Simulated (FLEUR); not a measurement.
# LaTe (Fm-3m) in FLEUR: notebook

One crystal, LaTe, is run at these levels: PBE; tasks: single point.

Everything below comes from runs of FLEUR MaX-R8.1 (later development tree). Logs are shortened: lines on timing, memory, paths and dates and some standing lists are left out, and cuts for length are marked.

### Step 1. Starting point

Symmetry: Fm-3m, No. 225, cubic system. The conventional cell has a = 6.436 Å, b = 6.436 Å, c = 6.436 Å, α = 90.00°, β = 90.00°, γ = 90.00°. Around La (site symmetry m-3m) lie 6 Te at 3.22 Å. Around Te (site symmetry m-3m) lie 6 La at 3.22 Å.

### Step 2. Single point, PBE

inp.xml

```xml
<?xml version="1.0" encoding="UTF-8" standalone="no"?>
<fleurInput fleurInputVersion="0.39">
   <comment>
      LaTe                                                                                                
   </comment>
   <calculationSetup>
      <cutoffs Kmax="4.1" Gmax="12.7" GmaxXC="12.7" numbands="0"/>
      <scfLoop itmax="60" minDistance="0.00001" maxIterBroyd="15" imix="Anderson" alpha="0.05" precondParam="0.0" spinf="2.0" sdNocoIR="T"/>
      <coreElectrons ctail="T" frcor="F" kcrel="0" coretail_lmax="0"/>
      <xcFunctional name="pbe" relativisticCorrections="F"/>
      <magnetism jspins="1"/>
      <soc l_soc="F" theta="0.0" phi="0.0" spav="F"/>
      <expertModes spex="0" secvar="F"/>
      <geometryOptimization l_f="T" forcealpha="1.0" forcemix="BFGS" epsdisp="0.0005" epsforce="0.0002"/>
      <ldaU l_linMix="F" mixParam="0.05" spinf="1.0"/>
   </calculationSetup>
   <cell>
      <bzIntegration valenceElectrons="33.0" mode="hist" fermiSmearingEnergy="0.00183747">
         <kPointListSelection listName="default-1"/>
         <!-- k-points included here -->
         <xi:include xmlns:xi="http://www.w3.org/2001/XInclude" href="kpts.xml"> </xi:include>
      </bzIntegration>
      <!-- symmetry operations included here -->
      <xi:include xmlns:xi="http://www.w3.org/2001/XInclude" href="sym.xml"> </xi:include>
      <bulkLattice scale="1.0">
         <bravaisMatrix>
            <row-1>    0.0000000000000000     6.0811386689628000     6.0811386689628000</row-1>
            <row-2>    6.0811386689628000     0.0000000000000000     6.0811386689628000</row-2>
            <row-3>    6.0811386689628000     6.0811386689628000     0.0000000000000000</row-3>
         </bravaisMatrix>
      </bulkLattice>
   </cell>
   <atomSpecies>
      <species name="Lanthanum (La)" element="La" atomicNumber="57">
         <mtSphere radius="2.66" gridPoints="879" logIncrement="0.015"/>
         <atomicCutoffs lmax="11" lnonsphr="8"/>
         <electronConfig flipSpins="F">
            <coreConfig>(1s1/2) (2s1/2) (2p1/2) (2p3/2) (3s1/2) (3p1/2) (3p3/2) (4s1/2) (3d3/2) (3d5/2) (4p1/2) (4p3/2) (4d3/2) (4d5/2)</coreConfig>
            <valenceConfig>(5s1/2) (5p1/2) (5p3/2) (6s1/2) (5d3/2) (5d5/2)</valenceConfig>
            <stateOccupation state="(5d3/2)" spinUp="0.200000" spinDown="0.200000"/>
            <stateOccupation state="(5d5/2)" spinUp="0.300000" spinDown="0.300000"/>
         </electronConfig>
         <energyParameters s="6" p="5" d="5" f="4"/>
         <lo type="SCLO" l="0" n="5" eDeriv="0"/>
         <lo type="HELO" l="1" n="6" eDeriv="0"/>
         <lo type="HELO" l="1" n="6" eDeriv="1"/>
         <lo type="SCLO" l="2" n="5" eDeriv="2"/>
         <lo type="SCLO" l="3" n="4" eDeriv="2"/>
      </species>
      <species name="Tellurium (Te)" element="Te" atomicNumber="52">
         <mtSphere radius="2.59" gridPoints="879" logIncrement="0.015"/>
         <atomicCutoffs lmax="11" lnonsphr="8"/>
         <electronConfig flipSpins="F">
            <coreConfig>(1s1/2) (2s1/2) (2p1/2) (2p3/2) (3s1/2) (3p1/2) (3p3/2) (4s1/2) (3d3/2) (3d5/2)</coreConfig>
            <valenceConfig>(4p1/2) (4p3/2) (5s1/2) (4d3/2) (4d5/2) (5p1/2) (5p3/2)</valenceConfig>
            <stateOccupation state="(5p1/2)" spinUp="0.666667" spinDown="0.666667"/>
            <stateOccupation state="(5p3/2)" spinUp="1.333333" spinDown="1.333333"/>
         </electronConfig>
         <energyParameters s="5" p="5" d="5" f="4"/>
         <lo type="SCLO" l="1" n="4" eDeriv="0"/>
         <lo type="SCLO" l="1" n="4" eDeriv="1"/>
         <lo type="SCLO" l="2" n="4" eDeriv="0"/>
         <lo type="SCLO" l="2" n="4" eDeriv="1"/>
         <lo type="SCLO" l="0" n="5" eDeriv="2"/>
         <lo type="SCLO" l="3" n="4" eDeriv="2"/>
      </species>
   </atomSpecies>
   <atomGroups>
      <atomGroup species="Lanthanum (La)">
         <relPos label="                   1">.0000000000 .0000000000 .0000000000</relPos>
         <force calculate="T" relaxXYZ="TTT"/>
      </atomGroup>
      <atomGroup species="Tellurium (Te)">
         <relPos label="                   2">1.000/2.000 1.000/2.000 1.000/2.000</relPos>
         <force calculate="T" relaxXYZ="TTT"/>
      </atomGroup>
   </atomGroups>
   <output dos="F" band="F" slice="F">
      <checks vchk="F" cdinf="F"/>
      <bandDOS minEnergy="-.5*Htr" maxEnergy="0.5*Htr" sigma="0.015" storeEVData="T"/>
      <vacuumDOS vacdos="F" integ="F" star="F" nstars="0" locx1="0.0" locy1="0.0" locx2="0.0" locy2="0.0" nstm="0" tworkf="0.0"/>
      <unfoldingBand unfoldBand="F" supercellX="1" supercellY="1" supercellZ="1"/>
      <plotting iplot="0" polar="F">
         <plot TwoD="T" vec1="  1.0  0.0  0.0" vec2="  0.0  1.0  0.0" vec3="  0.0  0.0  1.0" zero="  0.0  0.0  0.0" file="plot"/>
      </plotting>
      <chargeDensitySlicing numkpt="0" minEigenval="0.0" maxEigenval="0.0" nnne="0" pallst="F"/>
      <specialOutput eonly="F"/>
      <moessbauerParams electricFieldGradient="T" isomerShift="T" coreHyperfine="T" valenceHyperfine="T"/>
      <magneticCircularDichroism mcd="F" energyLo="-10.0" energyUp="0.0"/>
   </output>
  <!-- We include the file relax.xml here to enable relaxations (see documentation) -->
  <xi:include xmlns:xi="http://www.w3.org/2001/XInclude" href="relax.xml"> <xi:fallback/> </xi:include>
</fleurInput>
```

crystal.txt

```
LaTe
&input cartesian=F /
0.0000000000  3.2180000000  3.2180000000
3.2180000000  0.0000000000  3.2180000000
3.2180000000  3.2180000000  0.0000000000
1.8897261246
1.0 1.0 1.0

2
57 0.0000000000  0.0000000000  0.0000000000
52 0.5000000000  0.5000000000  0.5000000000

&kpt div1=7 div2=7 div3=7 gamma=T /
```

Potentials or basis: all-electron, FLAPW.

Command:

```sh
$ inpgen -f crystal.txt -profile fastHighL
$ # inp.xml edited to the form shown
$ fleur_MPI
```

What it wrote:

```text
Welcome to FLEUR        (www.flapw.de)
      MaX-Release 8.1          (www.max-centre.eu)

 ========== k-point set info ==========
 Selected k-point list: default-1
 k-point list type: mesh
 7 x 7 x 7
 Number of k points: 20

 ------------Calculation Setup---------------------------
 Number of MPI-tasks      :            1
 Number of PE/node        :            1
 Number of OMP-threads    :            1
 Most efficient MPI parallelization for:
           1           2           4           5          10          20
 Additional eigenvalue parallelization possible
 Number of basis functions:          618
 Approximate size of matrices (H+S) per k-point:         0.006 GB
 --------------------------------------------------------
 Iteration:     1   Distance:       4.75691834 me/bohr^3
 Iteration:     2   Distance:       4.43638219 me/bohr^3
 Iteration:     3   Distance:       1.95315592 me/bohr^3
 Iteration:     4   Distance:       1.34082690 me/bohr^3
 Iteration:     5   Distance:       0.44852452 me/bohr^3
 Iteration:     6   Distance:       0.15504331 me/bohr^3
 Iteration:     7   Distance:       0.14761009 me/bohr^3
 Iteration:     8   Distance:       0.03769387 me/bohr^3
 Iteration:     9   Distance:       0.01121083 me/bohr^3
 Iteration:    10   Distance:       0.01315142 me/bohr^3
 Iteration:    11   Distance:       0.00045337 me/bohr^3
 Iteration:    12   Distance:       0.00041374 me/bohr^3
 Iteration:    13   Distance:       0.00010590 me/bohr^3
 Iteration:    14   Distance:       0.00000777 me/bohr^3

 ********************************************************************
 Run finished successfully
 Stop message:
   Structural relaxation: Done
 ********************************************************************
```

out.xml (last iteration):

```text
<iteration numberForCurrentRun="   15" overallNumber="   15">
         <energyParameters units="Htr">
            <atomicEP atomType="1" spin="1" branch="6s" branchLowest="-0.72" branchHighest="2.96" value="0.2465605961"/>
            <atomicEP atomType="1" spin="1" branch="5p" branchLowest="-6.75" branchHighest="0.01" value="-0.2495575078"/>
            <atomicEP atomType="1" spin="1" branch="5d" branchLowest="-3.22" branchHighest="1.17" value="0.3285259568"/>
            <atomicEP atomType="1" spin="1" branch="4f" branchLowest="-9.99" branchHighest="0.48" value="0.4100774046"/>
            <loAtomicEP atomType="1" spin="1" branch="5s" branchLowest="-9.19" branchHighest="-0.72" value="-0.8651185625"/>
            <heloAtomicEP atomType="1" spin="1" branch="6p" branchLowest="2.44" branchHighest="2.44" value="2.4404978695"/>
            <heloAtomicEP atomType="1" spin="1" branch="6p" branchLowest="2.44" branchHighest="2.44" value="2.4404978695"/>
            <loAtomicEP atomType="1" spin="1" branch="5d" branchLowest="-3.22" branchHighest="1.17" value="0.3273506139"/>
            <loAtomicEP atomType="1" spin="1" branch="4f" branchLowest="-9.99" branchHighest="0.48" value="0.4071364115"/>
            <atomicEP atomType="2" spin="1" branch="5s" branchLowest="-5.52" branchHighest="0.46" value="-0.0919640738"/>
            <atomicEP atomType="2" spin="1" branch="5p" branchLowest="-3.68" branchHighest="1.11" value="0.1930416277"/>
            <atomicEP atomType="2" spin="1" branch="5d" branchLowest="-0.99" branchHighest="2.25" value="0.4285342777"/>
            <atomicEP atomType="2" spin="1" branch="4f" branchLowest="-9.99" branchHighest="1.66" value="0.5852213236"/>
            <loAtomicEP atomType="2" spin="1" branch="4p" branchLowest="-28.99" branchHighest="-3.68" value="-3.6916383769"/>
            <loAtomicEP atomType="2" spin="1" branch="4p" branchLowest="-28.99" branchHighest="-3.68" value="-3.6916383769"/>
            <loAtomicEP atomType="2" spin="1" branch="4d" branchLowest="-20.04" branchHighest="-0.99" value="-1.0073137129"/>
            <loAtomicEP atomType="2" spin="1" branch="4d" branchLowest="-20.04" branchHighest="-0.99" value="-1.0073137129"/>
            <loAtomicEP atomType="2" spin="1" branch="5s" branchLowest="-5.52" branchHighest="0.46" value="-0.0919640738"/>
            <loAtomicEP atomType="2" spin="1" branch="4f" branchLowest="-9.99" branchHighest="1.66" value="0.5852215304"/>
         </energyParameters>
         <eigenvalues>
            <eigenvaluesAt spin="1" ikpt="1" k_x="0.00000000" k_y="0.00000000" k_z="0.00000000">
                      -3.6800838755       -3.6800838755       -3.6800838755       -1.0109104703       -1.0109104703
                      -1.0100681961       -1.0100681961       -1.0100681961       -0.8636746823       -0.2632919815
                      -0.2632919815       -0.2632919815       -0.0877694898        0.2801355319        0.2801355319
                       0.2801355319        0.3651906299        0.3651906299        0.3651906299        0.3892437058
                       0.3892437058        0.4033576206        0.4195428585        0.4195428585        0.4195428585
                       0.4239584210
            </eigenvaluesAt>
            <eigenvaluesAt spin="1" ikpt="2" k_x="0.00000000" k_y="0.00000000" k_z="0.14285714">
                      -3.6800838787       -3.6800838787       -3.6800838719       -1.0109123015       -1.0109123015
                      -1.0100660136       -1.0100644854       -1.0100644854       -0.8635193201       -0.2669880139
                      -0.2633706046       -0.2633706046       -0.0803516801        0.2506353287        0.2635836428
                       0.2635836428        0.3665230096        0.3739754758        0.3739754758        0.4034580861
                       0.4034580861        0.4097443719        0.4196375355        0.4208090706        0.4208090706
                       0.4309989749
            </eigenvaluesAt>
[... 52 lines left out ...]
            <state n="4" l="0" j="0.5" energy="-5.5166291456" weight="1.0000000000"/>
            <state n="3" l="2" j="1.5" energy="-20.2778145932" weight="2.0000000000"/>
            <state n="3" l="2" j="2.5" energy="-19.8846227357" weight="3.0000000000"/>
         </coreStates>
         <allElectronCharges>
            <spinDependentCharge spin="1" total="109.0000000" interstitial="4.6380766" mtSpheres="104.3619234"/>
            <totalCharge value="108.9999999919"/>
         </allElectronCharges>
         <moessbauerParams unitsHFF="kG" unitsIS="e/bohr^3" unitsEFG="Htr/bohr^2">
            <coreIsomerShift atomType="1" isTotal="360070.19537">
               <shell n="1" l="0" isomerShift="310338.27293"/>
               <shell n="2" l="0" isomerShift="38437.97174"/>
               <shell n="2" l="1" isomerShift="1251.90847"/>
               <shell n="3" l="0" isomerShift="7892.36914"/>
               <shell n="3" l="1" isomerShift="281.27447"/>
               <shell n="4" l="0" isomerShift="1806.74476"/>
               <shell n="3" l="2" isomerShift="0.00007"/>
               <shell n="4" l="1" isomerShift="61.65378"/>
               <shell n="4" l="2" isomerShift="0.00002"/>
            </coreIsomerShift>
            <coreIsomerShift atomType="2" isTotal="232177.62085">
               <shell n="1" l="0" isomerShift="201659.77534"/>
               <shell n="2" l="0" isomerShift="24008.71097"/>
               <shell n="2" l="1" isomerShift="632.50877"/>
               <shell n="3" l="0" isomerShift="4745.08950"/>
               <shell n="3" l="1" isomerShift="135.55967"/>
               <shell n="4" l="0" isomerShift="995.97658"/>
               <shell n="3" l="2" isomerShift="0.00003"/>
            </coreIsomerShift>
            <isomerShift atomType="1" nucleusRadius="0.0001223" averageDensity="360395.62249"/>
            <isomerShift atomType="2" nucleusRadius="0.0001189" averageDensity="232290.45543"/>
            <electricFieldGradient atomType="1" VXX="0.00000" VYY="0.00000" VZZ="0.00000" asymParam="0.00000">
            </electricFieldGradient>
            <electricFieldGradient atomType="2" VXX="0.00000" VYY="0.00000" VZZ="0.00000" asymParam="0.00000">
            </electricFieldGradient>
         </moessbauerParams>
         <totalEnergy                                    value="   -15294.6198414915" units="Htr">
            <sumOfEigenvalues                            value="    -9362.6100190353">
               <coreElectrons value="-9328.6804737157"/>
               <valenceElectrons value="-33.9295453196"/>
            </sumOfEigenvalues>
            <densityCoulombPotentialIntegral value="-25146.8960185539"/>
            <densityEffectivePotentialIntegral value="-25643.5741449634"/>
            <chargeDenXCDenIntegral value="-380.3961526851"/>
            <FockExchangeEnergyValence value="0.0000000000"/>
            <FockExchangeEnergyCore value="0.0000000000"/>
            <atomTypeDependentContributions atomType="1">
               <electronNucleiInteractionDifferentMTs value="10318.8358558390"/>
               <MadelungTerm value="-34.6543312668"/>
            </atomTypeDependentContributions>
            <atomTypeDependentContributions atomType="2">
               <electronNucleiInteractionDifferentMTs value="8241.4785289298"/>
               <MadelungTerm value="-26.7710894219"/>
            </atomTypeDependentContributions>
            <tkbTimesEntropy value="0.0005059192"/>
            <freeEnergy value="-15294.6203474106"/>
            <extrapolationTo0K value="-15294.6200944510"/>
         </totalEnergy>
         <totalForcesOnRepresentativeAtoms units="Htr/bohr">
            <forceTotal atomType="1" x="0.000000" y="0.000000" z="0.000000" F_x="0.00000000" F_y="0.00000000" F_z="0.00000000"/>
            <forceTotal atomType="2" x="6.081139" y="6.081139" z="6.081139" F_x="0.00000000" F_y="0.00000000" F_z="0.00000000"/>
         </totalForcesOnRepresentativeAtoms>
      </iteration>
```

It took 59 s on 1 thread of Arm Neoverse V2, shared host; peak memory 0.07 GiB.

What came out:

* Free energy: -416187.8218 eV
* Band gap on the k mesh: none (metal or under the smearing width)
* Valence electrons inside the program's atomic spheres: La 8.27; Te 20.09 (radii La 2.66, Te 2.59 bohr)

Levels at points of the mesh, in eV from the Fermi level:
| k point | band 15 | band 16 | band 17 | band 18 | band 19 | band 20 |
| --- | --- | --- | --- | --- | --- | --- |
| (0.00, 0.00, 0.00) | -2.38 | -2.38 | -0.07 | -0.07 | -0.07 | 0.58 |

Core levels (eV from the Fermi level):
| atom | levels |
| --- | --- |
| 1 La | 1s1/2 -38714.0, 2s1/2 -6155.3, 2p1/2 -5804.5, 2p3/2 -5391.3, 3s1/2 -1311.7, 3p1/2 -1163.9, 3p3/2 -1083.4, 4s1/2 -260.1, 3d3/2 -824.6, 3d5/2 -807.3, 4p1/2 -205.7, 4p3/2 -188.6, 4d3/2 -99.5, 4d5/2 -96.6 |
| 2 Te | 1s1/2 -31603.4, 2s1/2 -4841.5, 2p1/2 -4535.7, 2p3/2 -4261.2, 3s1/2 -960.3, 3p1/2 -834.6, 3p3/2 -783.4, 4s1/2 -160.1, 3d3/2 -561.8, 3d5/2 -551.1 |

Spin-orbit coupling is left out, which matters for the levels of La, Te.

### Step 3. Single point, PBE (atoms moved at random, drawn with an rms of 0.05 Å)

Edit inp.xml of step 2 so:

```diff
@@ -69,3 +69,3 @@
       <atomGroup species="Lanthanum (La)">
-         <relPos label="                   1">.0000000000 .0000000000 .0000000000</relPos>
+         <relPos label="                   1">-.0068140000 .0087440000 .0030560000</relPos>
          <force calculate="T" relaxXYZ="TTT"/>
@@ -73,3 +73,3 @@
       <atomGroup species="Tellurium (Te)">
-         <relPos label="                   2">1.000/2.000 1.000/2.000 1.000/2.000</relPos>
+         <relPos label="                   2">.4897950000 -.4968200000 -.4932270000</relPos>
          <force calculate="T" relaxXYZ="TTT"/>
```

Edit crystal.txt of step 2 so:

```diff
@@ -9,4 +9,4 @@
 2
-57 0.0000000000  0.0000000000  0.0000000000
-52 0.5000000000  0.5000000000  0.5000000000
+57 -0.0068140000  0.0087440000  0.0030560000
+52 0.4897950000  0.5031800000  0.5067730000
```

Potentials or basis: all-electron, FLAPW.

Command:

```sh
$ inpgen -f crystal.txt -profile fastHighL
$ # inp.xml edited to the form shown
$ fleur_MPI
```

Wall time 24 min (1 thread of Arm Neoverse V2, shared host); peak memory 0.3 GiB.

The run converged. Its results:

```
Free energy                                           : -416187.8193 eV
Largest force                                         : 0.168 eV/Å
Band gap on the k mesh                                : none (metal or under the smearing width)
Valence electrons inside the program's atomic spheres : La 8.27; Te 20.09 (radii La 2.66, Te 2.59 bohr)
```

Forces on the atoms (eV/Å):
```
La  -0.034  0.006 -0.165
Te   0.034 -0.006  0.164
```

Levels at points of the mesh, in eV from the Fermi level:
```
           k point  band 13  band 14  band 15  band 16  band 17  band 18  band 19  band 20
(0.00, 0.00, 0.00)   -12.39    -2.39    -2.39    -2.39    -0.07    -0.07    -0.07     0.59
```

Core levels (eV from the Fermi level):
```tsv
atom	levels
1 La	1s1/2 -38714.0, 2s1/2 -6155.3, 2p1/2 -5804.5, 2p3/2 -5391.3, 3s1/2 -1311.7, 3p1/2 -1163.9, 3p3/2 -1083.4, 4s1/2 -260.1, 3d3/2 -824.6, 3d5/2 -807.3, 4p1/2 -205.7, 4p3/2 -188.6, 4d3/2 -99.5, 4d5/2 -96.6
2 Te	1s1/2 -31603.4, 2s1/2 -4841.5, 2p1/2 -4535.7, 2p3/2 -4261.2, 3s1/2 -960.3, 3p1/2 -834.6, 3p3/2 -783.4, 4s1/2 -160.1, 3d3/2 -561.8, 3d5/2 -551.1
```

Spin-orbit coupling is left out, which matters for the levels of La, Te.
